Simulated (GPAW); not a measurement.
The system is ZnPt.

```
Pt Zn
1.0
     2.86400    0.00000    0.00000
     0.00000    2.86400    0.00000
     0.00000    0.00000    3.51000
Pt Zn
1 1
Direct
  0.00000 0.00000 0.00000
  0.50000 0.50000 0.50000
```

- Program: GPAW 26.7.0
- Task: relaxation of cell and atoms
- Functional: PBEsol
- Potentials or basis: PAW data sets generated in the run's folder for this functional
- Cutoff: 600 eV
- Basis: pw
- k mesh: 9 × 9 × 8
- Occupations: fermi-dirac, width 0.05 eV
- Spin: no spin polarisation

At the start: pressure -5.9 GPa; volume 14.40 Å³/atom.

Problem. How do energy, volume and symmetry change on relaxing?

Solution. Over 7 steps the energy falls by 8.7 meV/atom and the volume is 13.95 Å³/atom (-3.1 %); space group P4/mmm (No. 123, to 0.05 Å).

The path:
| step | energy change (eV) | largest force (eV/Å) | pressure (GPa) | volume (Å³) |
| --- | --- | --- | --- | --- |
| 1 | 0.0000 | 0.0000 | -5.86 | 28.79 |
| 2 | -0.0098 | 0.0000 | -3.87 | 28.47 |
| 3 | -0.0168 | 0.0000 | 0.25 | 27.86 |
| 4 | -0.0169 | 0.0000 | 0.05 | 27.89 |
| 5 | -0.0172 | 0.0000 | -0.27 | 27.93 |
| 6 | -0.0174 | 0.0000 | -0.34 | 27.94 |
| 7 | -0.0175 | 0.0000 | -0.16 | 27.91 |

Final structure:
```cif
data_structure
_symmetry_space_group_name_H-M 'P 1'
_symmetry_Int_Tables_number 1
_cell_length_a 2.8454
_cell_length_b 2.8454
_cell_length_c 3.4472
_cell_angle_alpha 90.000
_cell_angle_beta 90.000
_cell_angle_gamma 90.000
_cell_volume 27.91
loop_
_atom_site_label
_atom_site_type_symbol
_atom_site_fract_x
_atom_site_fract_y
_atom_site_fract_z
_atom_site_occupancy
Pt1 Pt 0.00000 0.00000 0.00000 1
Zn1 Zn 0.50000 0.50000 0.50000 1
```

Caveat: the real-space grid changes only in steps as the cell moves.

The PBEsol cell relaxation behind this (2 atoms in its input) took 3 min on one thread of Arm Neoverse V2. The host was shared with other jobs.
